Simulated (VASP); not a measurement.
The system is Li2H6PtO6.

```
Li H Pt O
1.0
     5.55467    0.00000    0.00000
    -2.77733    4.81048    0.00000
     0.00000    0.00000    4.52438
Li H Pt O
2 6 1 6
Direct
  0.66667 0.33333 0.00000
  0.33333 0.66667 0.00000
  0.30244 0.30244 0.43832
  0.69756 0.69756 0.56168
  0.69756 0.00000 0.43832
  0.30244 0.00000 0.56168
  0.00000 0.69756 0.43832
  0.00000 0.30244 0.56168
  0.00000 0.00000 0.00000
  0.31986 0.31986 0.22353
  0.68014 0.68014 0.77647
  0.68014 0.00000 0.22353
  0.31986 0.00000 0.77647
  0.00000 0.68014 0.22353
  0.00000 0.31986 0.77647
```

The cell comes from a database or a generator and needn't be the stable form of this composition.

Base run:

| Item | Value |
| --- | --- |
| Program | VASP 6.6.1 |
| Functional | r2SCAN |
| Potentials or basis | VASP PAW PBE potentials, release 64 (Li_sv, H, Pt, O) |
| Cutoff | 520 eV |
| k mesh | 4 × 4 × 5 |
| Occupations | fermi-dirac, width 0.02 eV |
| Spin | no spin polarisation |

Its results: band gap on the k mesh 2.94 eV, indirect (least direct gap 3.06 eV); largest force 0.399 eV/Å.

The run is repeated on the same cell with these changes: functional from r2SCAN to PBE. What comes out?

Band gap on the k mesh 2.55 eV, indirect (least direct gap 2.67 eV); largest force 0.120 eV/Å.

r2SCAN gives the wider gap, since meta-GGAs in the generalised Kohn-Sham scheme recover part of the derivative discontinuity.

Caveats: spin-orbit coupling is left out, which moves the levels of the heavy elements; an odd mesh through Γ misses points on the zone boundary, where band edges often lie; the PAW data sets were made with another functional, which shifts forces and pressure a little (some runs).

Run times: of two timed runs behind this (inputs of 15 atoms), the shorter took 83 s of wall time and the longer 4 min, on one MPI rank of Intel Xeon 6975P-C (Granite Rapids). Launch command: `mpirun -np 1 vasp_std > vasp.out`. The hosts were shared, so the times are rough.
